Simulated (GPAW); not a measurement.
# GaSb (F-43m) in GPAW: relaxation of cell and atoms with PBE

Aim: the relaxation of cell and atoms of GaSb with PBE.

Everything below comes from runs of GPAW 26.7.0. Logs are shortened: lines on timing, memory, paths and dates and some standing lists are left out, and cuts for length are marked. The log counts tension as positive stress, the text compression.

## 1. Starting point

The structure is cubic, space group F-43m (No. 216). Conventional cell: a = 6.118 Å, b = 6.118 Å, c = 6.118 Å, α = 90.00°, β = 90.00°, γ = 90.00°. Sb (site symmetry -43m) has 4 Ga at 2.65 Å as nearest neighbours. Ga (site symmetry -43m) has 4 Sb at 2.65 Å as nearest neighbours.

## 2. Relaxation of cell and atoms, PBE, target pressure 30 GPa, at which the enthalpy is minimised

Contents of run.py:

```python
from ase import Atoms
from ase.filters import FrechetCellFilter
from ase.io import write
from ase.optimize import BFGS
from ase.units import GPa
from gpaw import GPAW, PW

atoms = Atoms(['Sb', 'Ga'],
              cell=[[0.0, 3.059, 3.059],
                    [3.059, 0.0, 3.059],
                    [3.059, 3.059, 0.0]],
              scaled_positions=[[0.75, 0.75, 0.75],
                                [0.0, 0.0, 0.0]],
              pbc=True)

calc = GPAW(mode=PW(600),
            xc='PBE',
            kpts={'size': (8, 8, 8), 'gamma': True},
            occupations={'name': 'fermi-dirac', 'width': 0.05},
            nbands=18,
            convergence={'density': 1e-05, 'forces': 0.0001},
            maxiter=150,
            txt='gpaw.txt')
atoms.calc = calc
opt = BFGS(FrechetCellFilter(atoms, scalar_pressure=30 * GPa), trajectory='relax.traj', logfile='-')
done = opt.run(fmax=0.02, steps=60)
calc.write('gs.gpw')
write('result.traj', atoms)
print('Converged:', done)
print('Cell:', atoms.cell.cellpar().round(4))
print('Volume:', round(atoms.get_volume(), 4))
print(atoms.get_scaled_positions().round(5))
```

Potentials or basis: GPAW PAW data sets (gpaw-data 1.2.1), pw.

Command:

```bash
$ OMP_NUM_THREADS=1 python run.py
```

gpaw.txt:

```text
__  _  _
 | _ |_)|_||  |
 |__||  | ||/\| - 26.7.0

Input parameters:
  mode=PW(ecut=600.0),
  convergence={'density': 1e-05, 'forces': 0.0001},
  kpts=MonkhorstPack(size=(8, 8, 8), gamma=True),
  maxiter=150,
  nbands=18,
  occupations=Occupations(name='fermi-dirac', width=0.05),
  xc=XC(name='PBE')

Diagonalizing LCAO Hamiltonian
Converting LCAO to pw mode

                     Sb

       Ga

Atoms  # Å, Bohr magnetons
|   | symbol |        x |        y |        z |    initial magnetic moments |
|---|--------|----------|----------|----------|-----------------------------|
| 0 |     Sb | 4.588500 | 4.588500 | 4.588500 | ( 0.0000,  0.0000,  0.0000) |
| 1 |     Ga | 0.000000 | 0.000000 | 0.000000 | ( 0.0000,  0.0000,  0.0000) |

Unit cell  # Å
| periodic |        x |        y |        z |  lengths |    angles |
|----------|----------|----------|----------|----------|-----------|
|      yes | 0.000000 | 3.059000 | 3.059000 | 4.326079 | 60.000000 |
|      yes | 3.059000 | 0.000000 | 3.059000 | 4.326079 | 60.000000 |
|      yes | 3.059000 | 3.059000 | 0.000000 | 4.326079 | 60.000000 |

Number of symmetries: 24
Symmetry operations  # r_c * U_cc + t_c -> r_c
|    | kind |            matrix            |
|----|------|------------------------------|
|  0 |  E   |  1, 0, 0,  0, 1, 0,  0, 0, 1 |
|  1 |  σ   |  1, 0, 0,  0, 0, 1,  0, 1, 0 |
|  2 |  σ   |  1, 0,-1,  0, 1,-1,  0, 0,-1 |
|  3 |  C3  |  1, 0,-1,  0, 0,-1,  0, 1,-1 |
|  4 |  C3  |  1,-1, 0,  0,-1, 1,  0,-1, 0 |
|  5 |  σ   |  1,-1, 0,  0,-1, 0,  0,-1, 1 |
|  6 |  σ   |  0, 1, 0,  1, 0, 0,  0, 0, 1 |
|  7 |  C3  |  0, 1, 0,  0, 0, 1,  1, 0, 0 |
|  8 |  C2  |  0, 1,-1,  1, 0,-1,  0, 0,-1 |
|  9 |  S4  |  0, 1,-1,  0, 0,-1,  1, 0,-1 |
| 10 |  C3  |  0, 0, 1,  1, 0, 0,  0, 1, 0 |
| 11 |  σ   |  0, 0, 1,  0, 1, 0,  1, 0, 0 |
| 12 |  S4  |  0, 0,-1,  1, 0,-1,  0, 1,-1 |
| 13 |  C3  |  0, 0,-1,  0, 1,-1,  1, 0,-1 |
| 14 |  S4  |  0,-1, 1,  1,-1, 0,  0,-1, 0 |
| 15 |  C2  |  0,-1, 1,  0,-1, 0,  1,-1, 0 |
| 16 |  C3  |  0,-1, 0,  1,-1, 0,  0,-1, 1 |
| 17 |  S4  |  0,-1, 0,  0,-1, 1,  1,-1, 0 |
| 18 |  S4  | -1, 1, 0, -1, 0, 1, -1, 0, 0 |
| 19 |  C3  | -1, 1, 0, -1, 0, 0, -1, 0, 1 |
| 20 |  C3  | -1, 0, 1, -1, 1, 0, -1, 0, 0 |
| 21 |  S4  | -1, 0, 1, -1, 0, 0, -1, 1, 0 |
| 22 |  σ   | -1, 0, 0, -1, 1, 0, -1, 0, 1 |
| 23 |  C2  | -1, 0, 0, -1, 0, 1, -1, 1, 0 |

BZ-sampling:
  Number of BZ points: 512
  Number of IBZ points: 29

  Monkhorst-Pack size: [8, 8, 8]
  Monkhorst-Pack shift: [0.0625, 0.0625, 0.0625]
[... 144 lines left out ...]
Energy contributions:
  Kinetic:          12.445375
  Coulomb:         -10.938682
  Zero:              0.192573
  External:          0.000000
  Xc:               -9.345426
  Entropy:          -0.000428
  Spinorbit:         0.000000
  ----------------------------
  Free energy:      -7.646589
  Extrapolated:     -7.646375

dipole moment: (-11.037208, -11.037208, -11.037208)  # |e|*Ang

Fermi level: 4.966
Eigenvalues  # (at kpt = [0.000, 0.000, 0.000])
| band index |      eig [eV] | occ [0-2] |
|------------|---------------|-----------|
|          0 |       -23.868 |     2.000 |
|          1 |       -23.868 |     2.000 |
|          2 |       -23.868 |     2.000 |
|          3 |       -23.852 |     2.000 |
|          4 |       -23.852 |     2.000 |
|          5 |        -6.562 |     2.000 |
[... 10 lines left out ...]
|         16 |        14.424 |     0.000 |
|         17 |        14.424 |     0.000 |

Gap: 0.092 eV
Transition (v -> c):
  (s=0, k=0, n=8, [0.00, 0.00, 0.00]) -> (s=0, k=0, n=9, [0.00, 0.00, 0.00])
No difference between direct/indirect transitions

Stress tensor  # eV/Ang^3
|         x |         y |         z |
|-----------|-----------|-----------|
| -0.014654 |  0.000000 |  0.000000 |
|  0.000000 | -0.014654 | -0.000000 |
|  0.000000 | -0.000000 | -0.014654 |

Forces  # eV/Ang
|       x |        y |        z |
|---------|----------|----------|
| 0.00000 | -0.00000 | -0.00000 |  # Sb   0
| 0.00000 | -0.00000 |  0.00000 |  # Ga   1

Interpolating wave functions to new cell

                     Sb

       Ga

Atoms  # Å, Bohr magnetons
|   | symbol |        x |         y |        z |    initial magnetic moments |
|---|--------|----------|-----------|----------|-----------------------------|
| 0 |     Sb | 4.429404 |  4.429404 | 4.429404 | ( 0.0000,  0.0000,  0.0000) |
| 1 |     Ga | 0.000000 | -0.000000 | 0.000000 | ( 0.0000,  0.0000,  0.0000) |

Unit cell  # Å
| periodic |        x |        y |        z |  lengths |    angles |
|----------|----------|----------|----------|----------|-----------|
|      yes | 0.000000 | 2.952936 | 2.952936 | 4.176082 | 60.000000 |
|      yes | 2.952936 | 0.000000 | 2.952936 | 4.176082 | 60.000000 |
|      yes | 2.952936 | 2.952936 | 0.000000 | 4.176082 | 60.000000 |

Number of symmetries: 24
Symmetry operations  # r_c * U_cc + t_c -> r_c
|    | kind |            matrix            |
|----|------|------------------------------|
|  0 |  E   |  1, 0, 0,  0, 1, 0,  0, 0, 1 |
|  1 |  σ   |  1, 0, 0,  0, 0, 1,  0, 1, 0 |
|  2 |  σ   |  1, 0,-1,  0, 1,-1,  0, 0,-1 |
|  3 |  C3  |  1, 0,-1,  0, 0,-1,  0, 1,-1 |
|  4 |  C3  |  1,-1, 0,  0,-1, 1,  0,-1, 0 |
|  5 |  σ   |  1,-1, 0,  0,-1, 0,  0,-1, 1 |
|  6 |  σ   |  0, 1, 0,  1, 0, 0,  0, 0, 1 |
|  7 |  C3  |  0, 1, 0,  0, 0, 1,  1, 0, 0 |
|  8 |  C2  |  0, 1,-1,  1, 0,-1,  0, 0,-1 |
|  9 |  S4  |  0, 1,-1,  0, 0,-1,  1, 0,-1 |
| 10 |  C3  |  0, 0, 1,  1, 0, 0,  0, 1, 0 |
| 11 |  σ   |  0, 0, 1,  0, 1, 0,  1, 0, 0 |
| 12 |  S4  |  0, 0,-1,  1, 0,-1,  0, 1,-1 |
| 13 |  C3  |  0, 0,-1,  0, 1,-1,  1, 0,-1 |
| 14 |  S4  |  0,-1, 1,  1,-1, 0,  0,-1, 0 |
| 15 |  C2  |  0,-1, 1,  0,-1, 0,  1,-1, 0 |
| 16 |  C3  |  0,-1, 0,  1,-1, 0,  0,-1, 1 |
| 17 |  S4  |  0,-1, 0,  0,-1, 1,  1,-1, 0 |
| 18 |  S4  | -1, 1, 0, -1, 0, 1, -1, 0, 0 |
| 19 |  C3  | -1, 1, 0, -1, 0, 0, -1, 0, 1 |
| 20 |  C3  | -1, 0, 1, -1, 1, 0, -1, 0, 0 |
| 21 |  S4  | -1, 0, 1, -1, 0, 0, -1, 1, 0 |
| 22 |  σ   | -1, 0, 0, -1, 1, 0, -1, 0, 1 |
| 23 |  C2  | -1, 0, 0, -1, 0, 1, -1, 1, 0 |
[... 165 lines left out ...]
Fermi level: 6.356
Eigenvalues  # (at kpt = [0.000, 0.000, 0.000])
| band index |      eig [eV] | occ [0-2] |
|------------|---------------|-----------|
|          0 |       -22.916 |     2.000 |
|          1 |       -22.916 |     2.000 |
|          2 |       -22.916 |     2.000 |
|          3 |       -22.892 |     2.000 |
|          4 |       -22.892 |     2.000 |
|          5 |        -6.198 |     2.000 |
[... 10 lines left out ...]
|         16 |        15.653 |     0.000 |
|         17 |        15.653 |     0.000 |

Gap: 0.688 eV
Transition (v -> c):
  (s=0, k=0, n=8, [0.00, 0.00, 0.00]) -> (s=0, k=28, n=9, [0.50, 0.50, 0.50])
Direct/indirect transitions are different
Direct gap: 0.889 eV
Transition at: (s=0, k=0, n=8, [0.00, 0.00, 0.00])

Stress tensor  # eV/Ang^3
|         x |         y |         z |
|-----------|-----------|-----------|
| -0.062385 |  0.000000 | -0.000000 |
|  0.000000 | -0.062385 | -0.000000 |
| -0.000000 | -0.000000 | -0.062385 |

Forces  # eV/Ang
|       x |        y |       z |
|---------|----------|---------|
| 0.00000 |  0.00000 | 0.00000 |  # Sb   0
| 0.00000 | -0.00000 | 0.00000 |  # Ga   1

Interpolating wave functions to new cell

                    Sb

       Ga

Atoms  # Å, Bohr magnetons
|   | symbol |        x |         y |        z |    initial magnetic moments |
|---|--------|----------|-----------|----------|-----------------------------|
| 0 |     Sb | 4.147504 |  4.147504 | 4.147504 | ( 0.0000,  0.0000,  0.0000) |
| 1 |     Ga | 0.000000 | -0.000000 | 0.000000 | ( 0.0000,  0.0000,  0.0000) |

Unit cell  # Å
| periodic |        x |        y |        z |  lengths |    angles |
|----------|----------|----------|----------|----------|-----------|
|      yes | 0.000000 | 2.765002 | 2.765002 | 3.910304 | 60.000000 |
|      yes | 2.765002 | 0.000000 | 2.765002 | 3.910304 | 60.000000 |
|      yes | 2.765002 | 2.765002 | 0.000000 | 3.910304 | 60.000000 |

Number of symmetries: 24
Symmetry operations  # r_c * U_cc + t_c -> r_c
|    | kind |            matrix            |
|----|------|------------------------------|
|  0 |  E   |  1, 0, 0,  0, 1, 0,  0, 0, 1 |
|  1 |  σ   |  1, 0, 0,  0, 0, 1,  0, 1, 0 |
|  2 |  σ   |  1, 0,-1,  0, 1,-1,  0, 0,-1 |
|  3 |  C3  |  1, 0,-1,  0, 0,-1,  0, 1,-1 |
|  4 |  C3  |  1,-1, 0,  0,-1, 1,  0,-1, 0 |
|  5 |  σ   |  1,-1, 0,  0,-1, 0,  0,-1, 1 |
|  6 |  σ   |  0, 1, 0,  1, 0, 0,  0, 0, 1 |
|  7 |  C3  |  0, 1, 0,  0, 0, 1,  1, 0, 0 |
|  8 |  C2  |  0, 1,-1,  1, 0,-1,  0, 0,-1 |
|  9 |  S4  |  0, 1,-1,  0, 0,-1,  1, 0,-1 |
| 10 |  C3  |  0, 0, 1,  1, 0, 0,  0, 1, 0 |
| 11 |  σ   |  0, 0, 1,  0, 1, 0,  1, 0, 0 |
| 12 |  S4  |  0, 0,-1,  1, 0,-1,  0, 1,-1 |
| 13 |  C3  |  0, 0,-1,  0, 1,-1,  1, 0,-1 |
| 14 |  S4  |  0,-1, 1,  1,-1, 0,  0,-1, 0 |
| 15 |  C2  |  0,-1, 1,  0,-1, 0,  1,-1, 0 |
| 16 |  C3  |  0,-1, 0,  1,-1, 0,  0,-1, 1 |
| 17 |  S4  |  0,-1, 0,  0,-1, 1,  1,-1, 0 |
| 18 |  S4  | -1, 1, 0, -1, 0, 1, -1, 0, 0 |
| 19 |  C3  | -1, 1, 0, -1, 0, 0, -1, 0, 1 |
| 20 |  C3  | -1, 0, 1, -1, 1, 0, -1, 0, 0 |
| 21 |  S4  | -1, 0, 1, -1, 0, 0, -1, 1, 0 |
| 22 |  σ   | -1, 0, 0, -1, 1, 0, -1, 0, 1 |
| 23 |  C2  | -1, 0, 0, -1, 0, 1, -1, 1, 0 |
[... 675 lines left out ...]
Eigenvalues  # (at kpt = [0.000, 0.000, 0.000])
| band index |      eig [eV] | occ [0-2] |
|------------|---------------|-----------|
|          0 |       -21.335 |     2.000 |
|          1 |       -21.335 |     2.000 |
|          2 |       -21.335 |     2.000 |
|          3 |       -21.294 |     2.000 |
|          4 |       -21.294 |     2.000 |
|          5 |        -5.581 |     2.000 |
[... 10 lines left out ...]
|         16 |        17.714 |     0.000 |
|         17 |        17.714 |     0.000 |

Gap: 0.416 eV
Transition (v -> c):
  (s=0, k=0, n=8, [0.00, 0.00, 0.00]) -> (s=0, k=12, n=9, [0.38, 0.38, 0.00])
Direct/indirect transitions are different
Direct gap: 2.192 eV
Transition at: (s=0, k=0, n=8, [0.00, 0.00, 0.00])

Stress tensor  # eV/Ang^3
|         x |         y |         z |
|-----------|-----------|-----------|
| -0.187110 | -0.000000 |  0.000000 |
| -0.000000 | -0.187110 |  0.000000 |
|  0.000000 |  0.000000 | -0.187110 |

Forces  # eV/Ang
|        x |        y |        z |
|----------|----------|----------|
|  0.00000 | -0.00000 | -0.00000 |  # Sb   0
| -0.00000 |  0.00000 |  0.00000 |  # Ga   1

# Writing to gs.gpw (mode='')
```

Run time: 65 s. Hardware: 1 thread of Arm Neoverse V2, shared host; peak memory 0.23 GiB.

Results:

| Item | Value |
| --- | --- |
| Free energy | -6.5444 eV |
| Relaxed volume | 21.93 Å³/atom |
| Relaxed cell | a = 3.959 Å, b = 3.959 Å, c = 3.959 Å, α = 60.00°, β = 60.00°, γ = 60.00° |
| Space group after relaxing (to 0.05 Å) | F-43m (No. 216) |
| Energy change on relaxing (the enthalpy is what falls) | +551.0 meV/atom |
| Ionic steps | 5 |
| Pressure after relaxing | 30.0 GPa |
| Band gap on the k mesh | 0.42 eV, indirect (least direct gap 2.19 eV) |

The path:
```tsv
step	energy change (eV)	largest force (eV/Å)	pressure (GPa)	volume (Å³)
1	0.0000	0.0000	2.35	57.25
2	0.2087	0.0000	10.00	51.50
3	1.4301	0.0000	36.45	42.28
4	1.0653	0.0000	29.24	44.06
5	1.1021	0.0000	29.98	43.86
```

Final structure:
```yaml
crystal:
  lattice:
    - [0.00000, 2.79912, 2.79912]
    - [2.79912, 0.00000, 2.79912]
    - [2.79912, 2.79912, 0.00000]
  atoms:
    - { symbol: Sb, position: [0.75000, 0.75000, 0.75000] }
    - { symbol: Ga, position: [0.00000, 0.00000, 0.00000] }
```

Levels at points of the mesh, in eV from the valence-band top:
| k point | band 7 | band 8 | band 9 | band 10 | band 11 | band 12 |
| --- | --- | --- | --- | --- | --- | --- |
| (0.00, 0.00, 0.00) | 0.00 | 0.00 | 0.00 | 2.19 | 2.68 | 2.68 |
| (0.50, 0.50, 0.00) | -8.20 | -3.67 | -3.67 | 0.48 | 0.64 | 10.63 |
| (0.50, 0.50, 0.50) | -7.97 | -1.66 | -1.66 | 1.11 | 3.70 | 3.70 |

Caveat: the real-space grid changes only in steps as the cell moves; the volume moved by over 15 % at a fixed basis, so the end points are rough; spin-orbit coupling is left out, which moves the levels of the heavy elements.
